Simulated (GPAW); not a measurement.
# HfC (Fm-3m) in GPAW: a series of runs, part 2 of 2

GPAW 26.7.0.

**4. Band structure, r2SCAN, spin-orbit coupling, no magnetisation**

Contents of run.py:

```python
import numpy as np
import spglib
from ase import Atoms
from ase.dft.bandgap import bandgap
from ase.io import read, write
from ase.units import GPa
from gpaw import GPAW, PW
from gpaw.spinorbit import soc_eigenstates

atoms = read('HfC.cif')
cell, positions, numbers = spglib.find_primitive(
    (atoms.cell[:], atoms.get_scaled_positions(), atoms.numbers), symprec=1e-4)
atoms = Atoms(numbers, cell=cell, scaled_positions=positions, pbc=True)

calc = GPAW(mode=PW(800),
            xc='MGGA_X_R2SCAN+MGGA_C_R2SCAN',
            kpts={'size': (8, 8, 8), 'gamma': True},
            occupations={'name': 'fermi-dirac', 'width': 0.05},
            nbands=18,
            convergence={'density': 1e-05, 'energy': 1e-05},
            maxiter=150,
            txt='gpaw.txt')
atoms.calc = calc
energy = atoms.get_potential_energy()
forces = atoms.get_forces()
stress = atoms.get_stress()
calc.write('gs.gpw')
write('result.traj', atoms)
print(f'Energy: {energy:.6f} eV')
print('Forces (eV/A):')
print(forces.round(4))
print('Stress (GPa):', (stress / GPa).round(3))
print('Fermi level:', round(calc.get_fermi_level(), 4), 'eV')
print(f'Gap: {bandgap(calc)[0]:.4f} eV, direct: {bandgap(calc, direct=True)[0]:.4f} eV')

path = atoms.cell.bandpath('GXWKGLUWLK,UX', npoints=80, eps=1e-4)
bs_calc = calc.fixed_density(kpts=path, symmetry='off', nbands=27,
                             convergence={'bands': 'CBM+6.0', 'eigenstates': 1e-6}, txt='bands.txt')
bs = bs_calc.band_structure()
bs.write('bs.json')
print(f'Gap on the path: {bandgap(bs_calc)[0]:.4f} eV')

soc = soc_eigenstates(bs_calc, theta=0, phi=0, ignore_xc_potential=True)
np.savetxt('soc_bands.dat', soc.eigenvalues(), fmt='%.4f')
mesh = soc_eigenstates('gs.gpw', theta=0, phi=0, ignore_xc_potential=True)
np.savetxt('soc_mesh.dat', mesh.eigenvalues(), fmt='%.4f')
print('Fermi level with spin-orbit coupling:', round(mesh.fermi_level, 4), 'eV')
```

Contents of HfC.cif:

```cif
data_HfC
_cell_length_a 4.65000000
_cell_length_b 4.65000000
_cell_length_c 4.65000000
_cell_angle_alpha 90.00000000
_cell_angle_beta 90.00000000
_cell_angle_gamma 90.00000000
_space_group_name_H-M_alt 'Fm-3m'
_space_group_name_Hall '-F 4 2 3'
_space_group_IT_number 225
loop_
_space_group_symop_operation_xyz
'x,y,z'
'-x,-y,-z'
'-y,x,z'
'y,-x,-z'
'-x,-y,z'
'x,y,-z'
'y,-x,z'
'-y,x,-z'
'x,-y,-z'
'-x,y,z'
'-y,-x,-z'
'y,x,z'
'-x,y,-z'
'x,-y,z'
'y,x,-z'
'-y,-x,z'
'z,x,y'
'-z,-x,-y'
'z,-y,x'
'-z,y,-x'
'z,-x,-y'
'-z,x,y'
'z,y,-x'
'-z,-y,x'
'-z,x,-y'
'z,-x,y'
'-z,-y,-x'
'z,y,x'
'-z,-x,y'
'z,x,-y'
'-z,y,x'
'z,-y,-x'
'y,z,x'
'-y,-z,-x'
'x,z,-y'
'-x,-z,y'
'-y,z,-x'
'y,-z,x'
'-x,z,y'
'x,-z,-y'
'-y,-z,x'
'y,z,-x'
'-x,-z,-y'
'x,z,y'
'y,-z,-x'
'-y,z,x'
'x,-z,y'
'-x,z,-y'
'x,y+1/2,z+1/2'
'-x,-y+1/2,-z+1/2'
'-y,x+1/2,z+1/2'
'y,-x+1/2,-z+1/2'
[... 63 lines left out ...]
'-z+1/2,y,-x+1/2'
'z+1/2,-x,-y+1/2'
'-z+1/2,x,y+1/2'
'z+1/2,y,-x+1/2'
'-z+1/2,-y,x+1/2'
'-z+1/2,x,-y+1/2'
'z+1/2,-x,y+1/2'
'-z+1/2,-y,-x+1/2'
'z+1/2,y,x+1/2'
'-z+1/2,-x,y+1/2'
'z+1/2,x,-y+1/2'
'-z+1/2,y,x+1/2'
'z+1/2,-y,-x+1/2'
'y+1/2,z,x+1/2'
'-y+1/2,-z,-x+1/2'
'x+1/2,z,-y+1/2'
'-x+1/2,-z,y+1/2'
'-y+1/2,z,-x+1/2'
'y+1/2,-z,x+1/2'
'-x+1/2,z,y+1/2'
'x+1/2,-z,-y+1/2'
'-y+1/2,-z,x+1/2'
'y+1/2,z,-x+1/2'
'-x+1/2,-z,-y+1/2'
'x+1/2,z,y+1/2'
'y+1/2,-z,-x+1/2'
'-y+1/2,z,x+1/2'
'x+1/2,-z,y+1/2'
'-x+1/2,z,-y+1/2'
'x+1/2,y+1/2,z'
'-x+1/2,-y+1/2,-z'
'-y+1/2,x+1/2,z'
'y+1/2,-x+1/2,-z'
'-x+1/2,-y+1/2,z'
'x+1/2,y+1/2,-z'
'y+1/2,-x+1/2,z'
'-y+1/2,x+1/2,-z'
'x+1/2,-y+1/2,-z'
'-x+1/2,y+1/2,z'
'-y+1/2,-x+1/2,-z'
'y+1/2,x+1/2,z'
'-x+1/2,y+1/2,-z'
'x+1/2,-y+1/2,z'
'y+1/2,x+1/2,-z'
'-y+1/2,-x+1/2,z'
'z+1/2,x+1/2,y'
'-z+1/2,-x+1/2,-y'
'z+1/2,-y+1/2,x'
'-z+1/2,y+1/2,-x'
'z+1/2,-x+1/2,-y'
'-z+1/2,x+1/2,y'
'z+1/2,y+1/2,-x'
'-z+1/2,-y+1/2,x'
'-z+1/2,x+1/2,-y'
'z+1/2,-x+1/2,y'
'-z+1/2,-y+1/2,-x'
'z+1/2,y+1/2,x'
'-z+1/2,-x+1/2,y'
'z+1/2,x+1/2,-y'
'-z+1/2,y+1/2,x'
'z+1/2,-y+1/2,-x'
'y+1/2,z+1/2,x'
'-y+1/2,-z+1/2,-x'
'x+1/2,z+1/2,-y'
'-x+1/2,-z+1/2,y'
'-y+1/2,z+1/2,-x'
'y+1/2,-z+1/2,x'
'-x+1/2,z+1/2,y'
'x+1/2,-z+1/2,-y'
'-y+1/2,-z+1/2,x'
'y+1/2,z+1/2,-x'
'-x+1/2,-z+1/2,-y'
'x+1/2,z+1/2,y'
'y+1/2,-z+1/2,-x'
'-y+1/2,z+1/2,x'
'x+1/2,-z+1/2,y'
'-x+1/2,z+1/2,-y'
loop_
_atom_site_label
_atom_site_type_symbol
_atom_site_symmetry_multiplicity
_atom_site_Wyckoff_symbol
_atom_site_fract_x
_atom_site_fract_y
_atom_site_fract_z
_atom_site_occupancy
Hf1 Hf 4 b 0.5000000000 0.0000000000 0.0000000000 1
C1 C 4 a 0.0000000000 0.0000000000 0.0000000000 1
```

Potentials or basis: GPAW PAW data sets (gpaw-data 1.2.1), pw.

Command:

```console
$ OMP_NUM_THREADS=1 python run.py
```

gpaw.txt:

```text
__  _  _
 | _ |_)|_||  |
 |__||  | ||/\| - 26.7.0

Input parameters:
  mode=PW(ecut=800.0),
  convergence={'density': 1e-05, 'energy': 1e-05},
  kpts=MonkhorstPack(size=(8, 8, 8), gamma=True),
  maxiter=150,
  nbands=18,
  occupations=Occupations(name='fermi-dirac', width=0.05),
  xc=XC(name='MGGA_X_R2SCAN+MGGA_C_R2SCAN')

Diagonalizing LCAO Hamiltonian
Converting LCAO to pw mode

               Hf

       C

Atoms  # Å, Bohr magnetons
|   | symbol |        x |        y |        z |    initial magnetic moments |
|---|--------|----------|----------|----------|-----------------------------|
| 0 |     Hf | 2.325000 | 2.325000 | 2.325000 | ( 0.0000,  0.0000,  0.0000) |
| 1 |      C | 0.000000 | 0.000000 | 0.000000 | ( 0.0000,  0.0000,  0.0000) |

Unit cell  # Å
| periodic |        x |        y |        z |  lengths |    angles |
|----------|----------|----------|----------|----------|-----------|
|      yes | 0.000000 | 2.325000 | 2.325000 | 3.288047 | 60.000000 |
|      yes | 2.325000 | 0.000000 | 2.325000 | 3.288047 | 60.000000 |
|      yes | 2.325000 | 2.325000 | 0.000000 | 3.288047 | 60.000000 |

Number of symmetries: 48
Symmetry operations  # r_c * U_cc + t_c -> r_c
|    | kind |            matrix            |
|----|------|------------------------------|
|  0 |  σ   |  1, 0, 0,  1, 0,-1,  1,-1, 0 |
|  1 |  C2  |  1, 0, 0,  1,-1, 0,  1, 0,-1 |
|  2 |  E   |  1, 0, 0,  0, 1, 0,  0, 0, 1 |
|  3 |  σ   |  1, 0, 0,  0, 0, 1,  0, 1, 0 |
|  4 |  C4  |  1, 0,-1,  1, 0, 0,  1,-1, 0 |
|  5 |  S6  |  1, 0,-1,  1,-1, 0,  1, 0, 0 |
|  6 |  σ   |  1, 0,-1,  0, 1,-1,  0, 0,-1 |
|  7 |  C3  |  1, 0,-1,  0, 0,-1,  0, 1,-1 |
|  8 |  S6  |  1,-1, 0,  1, 0, 0,  1, 0,-1 |
|  9 |  C4  |  1,-1, 0,  1, 0,-1,  1, 0, 0 |
| 10 |  C3  |  1,-1, 0,  0,-1, 1,  0,-1, 0 |
| 11 |  σ   |  1,-1, 0,  0,-1, 0,  0,-1, 1 |
| 12 |  σ   |  0, 1, 0,  1, 0, 0,  0, 0, 1 |
| 13 |  C4  |  0, 1, 0,  0, 1,-1, -1, 1, 0 |
| 14 |  C3  |  0, 1, 0,  0, 0, 1,  1, 0, 0 |
| 15 |  S6  |  0, 1, 0, -1, 1, 0,  0, 1,-1 |
| 16 |  C2  |  0, 1,-1,  1, 0,-1,  0, 0,-1 |
| 17 |  σ   |  0, 1,-1,  0, 1, 0, -1, 1, 0 |
| 18 |  S4  |  0, 1,-1,  0, 0,-1,  1, 0,-1 |
| 19 |  C4  |  0, 1,-1, -1, 1, 0,  0, 1, 0 |
| 20 |  C3  |  0, 0, 1,  1, 0, 0,  0, 1, 0 |
| 21 |  σ   |  0, 0, 1,  0, 1, 0,  1, 0, 0 |
| 22 |  S6  |  0, 0, 1,  0,-1, 1, -1, 0, 1 |
| 23 |  C4  |  0, 0, 1, -1, 0, 1,  0,-1, 1 |
| 24 |  S4  |  0, 0,-1,  1, 0,-1,  0, 1,-1 |
| 25 |  C3  |  0, 0,-1,  0, 1,-1,  1, 0,-1 |
| 26 |  C2  |  0, 0,-1,  0,-1, 0, -1, 0, 0 |
| 27 |  S6  |  0, 0,-1, -1, 0, 0,  0,-1, 0 |
| 28 |  S4  |  0,-1, 1,  1,-1, 0,  0,-1, 0 |
| 29 |  C4  |  0,-1, 1,  0, 0, 1, -1, 0, 1 |
| 30 |  C2  |  0,-1, 1,  0,-1, 0,  1,-1, 0 |
| 31 |  σ   |  0,-1, 1, -1, 0, 1,  0, 0, 1 |
| 32 |  C3  |  0,-1, 0,  1,-1, 0,  0,-1, 1 |
| 33 |  S6  |  0,-1, 0,  0, 0,-1, -1, 0, 0 |
[... 110 lines left out ...]

Reference energy: -410913.743391  # eV

eigensolver:
  PPCG
  Converge bands: occupied
  niter=2

density mixing:
  MSR1-Mixer
  Pratt-step length: 0.05
  Maximum mixing coefficient: 0.75
  Old densities: 10
  SVD Regularization: 0.005
  Good broyden scale: 1.0
  Trust region scale: 1.0
  Backstep threshold: 4.0
  History deletion threshold: 6.0
  Fourier metric: weight=20.0, sigma=0.015

occupation numbers:
  Fermi-Dirac:
    width: 0.0500  # eV

poisson solver:
  ecut: 6400.0  # eV

xc functional:
  name: MGGA_X_R2SCAN+MGGA_C_R2SCAN with 2 nearest neighbor stencil

convergence criteria:
- Maximum integral of absolute [dens]ity change: 1e-05 electrons / valence electron
- Maximum [total energy] change in last 3 cyles: 1e-05 eV / valence electron
- Maximum integral of absolute [eigenst]ate change: 4e-08 eV^2 / valence electron
maximum number of iterations: 150

SCF iterations
|iter     | |      energy | eigst |  dens |
|---------|-|-------------|-------|-------|
|iter:   1| |  -36.345292 | -0.28 |       |
|iter:   2| |  -33.392804 | -1.53 | -0.83 |
|iter:   3| |  -32.437476 | -1.34 | -0.88 |
|iter:   4| |  -32.472602 | -2.42 | -1.57 |
|iter:   5| |  -32.489832 | -2.93 | -1.81 |
|iter:   6| |  -32.489821 | -4.97 | -2.97 |
|iter:   7| |  -32.489843c| -5.55 | -3.42 |
|iter:   8| |  -32.489847c| -6.27 | -3.98 |
|iter:   9| |  -32.489847c| -8.17c| -4.92 |
|iter:  10| |  -32.489847c| -7.57c| -5.26c|

Converged in 10 steps
Energy contributions relative to reference atoms: (reference = -410913.743391)

Energy contributions:
  Kinetic:          28.451607
  Coulomb:         -28.404984
  Zero:             -0.451495
  External:          0.000000
  Xc:              -32.084078
  Entropy:          -0.001792
  Spinorbit:         0.000000
  ----------------------------
  Free energy:     -32.490743
  Extrapolated:    -32.489847

dipole moment: (-9.246599, -9.246599, -9.246599)  # |e|*Ang

Fermi level: 10.838
Eigenvalues  # (at kpt = [0.000, 0.000, 0.000])
| band index |      eig [eV] | occ [0-2] |
|------------|---------------|-----------|
|          0 |       -51.929 |     2.000 |
|          1 |       -19.878 |     2.000 |
|          2 |       -19.878 |     2.000 |
|          3 |       -19.878 |     2.000 |
|          4 |        -2.068 |     2.000 |
|          5 |        11.960 |     0.000 |
|          6 |        11.960 |     0.000 |
|          7 |        11.960 |     0.000 |
|          8 |        12.556 |     0.000 |
|          9 |        12.556 |     0.000 |
|         10 |        12.556 |     0.000 |
|         11 |        14.433 |     0.000 |
|         12 |        14.433 |     0.000 |
|        ... |               |           |
|         17 |        35.827 |     0.000 |

No gap
No difference between direct/indirect transitions

Forces  # eV/Ang
|        x |        y |        z |
|----------|----------|----------|
| -0.00000 | -0.00000 | -0.00000 |  # Hf   0
| -0.00000 | -0.00000 |  0.00000 |  # C    1

Stress tensor  # eV/Ang^3
|         x |         y |         z |
|-----------|-----------|-----------|
|  0.001783 | -0.000000 | -0.000000 |
| -0.000000 |  0.001783 |  0.000000 |
| -0.000000 |  0.000000 |  0.001783 |

# Writing to gs.gpw (mode='')
```

Run time: 91 s. Hardware: 1 thread of Intel Xeon Platinum 8488C (Sapphire Rapids), shared host; peak memory 0.41 GiB.

Results:

- Free energy: -32.4907 eV
- Pressure: -0.3 GPa
- Band gap along the path: none (metal or under the smearing width)

Levels at the corners of the path, in eV from the Fermi level:
| point | band 13 | band 14 | band 15 | band 16 | band 17 | band 18 | band 19 | band 20 |
| --- | --- | --- | --- | --- | --- | --- | --- | --- |
| Γ | 1.15 | 1.15 | 1.15 | 1.15 | 1.52 | 1.52 | 1.52 | 1.52 |
| X | -1.59 | -1.59 | -0.25 | -0.25 | 0.16 | 0.16 | 5.41 | 5.41 |
| W | -3.08 | -3.08 | -2.43 | -2.43 | 3.95 | 3.95 | 4.03 | 4.03 |
| K | -2.77 | -2.77 | -1.69 | -1.69 | 1.84 | 1.84 | 6.04 | 6.04 |
| Γ | 1.15 | 1.15 | 1.15 | 1.15 | 1.52 | 1.52 | 1.52 | 1.52 |
| L | -3.17 | -3.17 | -3.09 | -3.09 | 5.58 | 5.58 | 5.60 | 5.60 |
| U | -2.77 | -2.77 | -1.69 | -1.69 | 1.84 | 1.84 | 6.04 | 6.04 |
| W | -3.08 | -3.08 | -2.43 | -2.43 | 3.95 | 3.95 | 4.03 | 4.03 |
| L | -3.17 | -3.17 | -3.09 | -3.09 | 5.58 | 5.58 | 5.60 | 5.60 |
| K | -2.77 | -2.77 | -1.69 | -1.69 | 1.84 | 1.84 | 6.04 | 6.04 |
| U | -2.77 | -2.77 | -1.69 | -1.69 | 1.84 | 1.84 | 6.04 | 6.04 |
| X | -1.59 | -1.59 | -0.25 | -0.25 | 0.16 | 0.16 | 5.41 | 5.41 |

Caveat: spin-orbit coupling was added after a scalar SCF, so levels and gaps hold it while energy, forces, pressure and moments don't; this program's spin-orbit splittings come out too wide for heavy elements; the PAW data sets were made with another functional, which shifts forces and pressure a little.

**5. Equation of state, r2SCAN**

Contents of run.py:

```python
from ase import Atoms
from ase.eos import EquationOfState
from ase.io import Trajectory
from ase.units import GPa
from gpaw import GPAW, PW

atoms = Atoms(['Hf', 'C'],
              cell=[[0.0, 2.325, 2.325],
                    [2.325, 0.0, 2.325],
                    [2.325, 2.325, 0.0]],
              scaled_positions=[[0.5, 0.5, 0.5],
                                [0.0, 0.0, 0.0]],
              pbc=True)

traj = Trajectory('eos.traj', 'w')
volumes, energies = [], []
for x in [0.94, 0.96, 0.98, 1.0, 1.02, 1.04, 1.06]:
    a = atoms.copy()
    a.set_cell(atoms.cell * x**(1 / 3), scale_atoms=True)
    calc = GPAW(mode=PW(800),
                xc='MGGA_X_R2SCAN+MGGA_C_R2SCAN',
                kpts={'size': (10, 10, 10), 'gamma': True},
                occupations={'name': 'fermi-dirac', 'width': 0.05},
                nbands=18,
                convergence={'density': 1e-05, 'energy': 1e-05},
                maxiter=150,
                txt=f'eos-{x:.2f}.txt')
    a.calc = calc
    energies.append(a.get_potential_energy(force_consistent=True))
    volumes.append(a.get_volume())
    p = -a.get_stress()[:3].mean() / GPa
    calc.write(f'eos-{x:.2f}.gpw')
    traj.write(a)
    print(f'{x:.2f} {volumes[-1]:10.4f} A^3 {energies[-1]:14.6f} eV {p:9.3f} GPa', flush=True)

v0, e0, B = EquationOfState(volumes, energies, eos='birchmurnaghan').fit()
print(f'V0 = {v0:.4f} A^3, E0 = {e0:.6f} eV, B0 = {B / GPa:.2f} GPa')
```

Command:

```console
$ OMP_NUM_THREADS=1 python run.py
```

It took 8 min on 1 thread of Arm Neoverse V2, shared host; peak memory 0.89 GiB.

Results (log left out):

```yaml
Equilibrium_volume: "12.57 Å³/atom (rough: see the caveat)"
Bulk_modulus: 249 GPa (rough)
```

Energy against volume, from the lowest point:
| volume (Å³/atom) | energy (meV/atom) |
| --- | --- |
| 11.814 | 38.86 |
| 12.065 | 16.68 |
| 12.317 | 4.02 |
| 12.568 | 0.00 |
| 12.819 | 3.82 |
| 13.071 | 14.74 |
| 13.322 | 32.07 |

Caveat: the PAW data sets were made with another functional, which shifts forces and pressure a little. The run has no spin-orbit coupling, so splittings on Hf are missing.

**6. Overview**

| task | level | potentials or basis | spin | k mesh | band path | band points | spin axis theta (degrees) | spin axis phi (degrees) | pressure (GPa) |
| --- | --- | --- | --- | --- | --- | --- | --- | --- | --- |
| band structure | GLLB-SC | the program's PAW data sets (release 1.2.1) made for this functional, pw | off | 8 × 8 × 8 | GXWKGLUWLK,UX | 80 | - | - | - |
| band structure | PBE | PAW data sets generated in the run's folder for this functional, pw | off | 8 × 8 × 8 | GXWKGLUWLK,UX | 80 | - | - | 1.3 |
| band structure | r2SCAN | GPAW PAW data sets (gpaw-data 1.2.1), pw | SOC, no magnetisation | 8 × 8 × 8 | GXWKGLUWLK,UX | 80 | 0 | 0 | -0.3 |
| equation of state | r2SCAN | GPAW PAW data sets (gpaw-data 1.2.1), pw | off | 10 × 10 × 10 | - | - | - | - | - |

Alike in all rows: cell as given; cutoff (eV) 800; smearing fermi-dirac 0.05 eV.

Caveats: spin-orbit coupling is left out, which moves the levels of the heavy elements (some runs); the PAW data sets were made with another functional, which shifts forces and pressure a little (some runs); a model potential gives levels but no total energy (some runs); spin-orbit coupling was added after a scalar SCF, so levels and gaps hold it while energy, forces, pressure and moments don't (some runs); this program's spin-orbit splittings come out too wide for heavy elements (some runs).

Absolute energies hang on the potentials; compare differences alone.
